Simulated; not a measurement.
# Migration of Li in SiC

Level of theory: DFT PBE, scalar-relativistic, plane waves, PAW. Settings: 420 eV cutoff, 2×2×2 k-mesh, Gaussian smearing of 0.02 eV, no spin polarisation.

Host crystal, relaxed:

```
CELL_PARAMETERS angstrom
3.09412 0.00000 0.00000
-1.54706 2.67959 0.00000
0.00000 0.00000 10.12934
ATOMIC_POSITIONS crystal
Si 0.66667 0.33333 0.93784
Si 0.33333 0.66667 0.43784
Si 0.00000 0.00000 0.68790
Si 0.00000 0.00000 0.18790
C 0.66667 0.33333 0.74981
C 0.33333 0.66667 0.24981
C 0.00000 0.00000 0.50045
C 0.00000 0.00000 0.00045
```

In a supercell of 32 host sites with charge +1, interstitial Li hops to an equivalent place, moving 3.09 Å between the relaxed ends. Climbing-image nudged elastic band at fixed cell with images 0 (start) to 6 (end), the path measured over all atoms, converged to 0.05 eV/Å; the order of the saddle wasn't checked, and the small cell leaves errors of about a tenth of an eV.

Supercell rows in host cell vectors: 0 -2 0; -2 0 0; 0 0 -1. Li was set at (0.312, 0.625, 0.841) of the host cell.

At the relaxed start Li has 3 C at 1.94 Å, 3 Si at 2.21 Å, 3 Si at 2.32 Å.

Question: What barrier does the band give, and what surrounds the atom at the top?

Answer: 1.96 eV at image 4, where Li has 1 C at 1.76 Å, 2 C at 1.85 Å, 1 Si at 1.90 Å, 2 Si at 2.03 Å.

Cost: 1 run of about 8.4 core-minutes, on Intel Xeon Platinum 8488C (Sapphire Rapids) (shared hosts).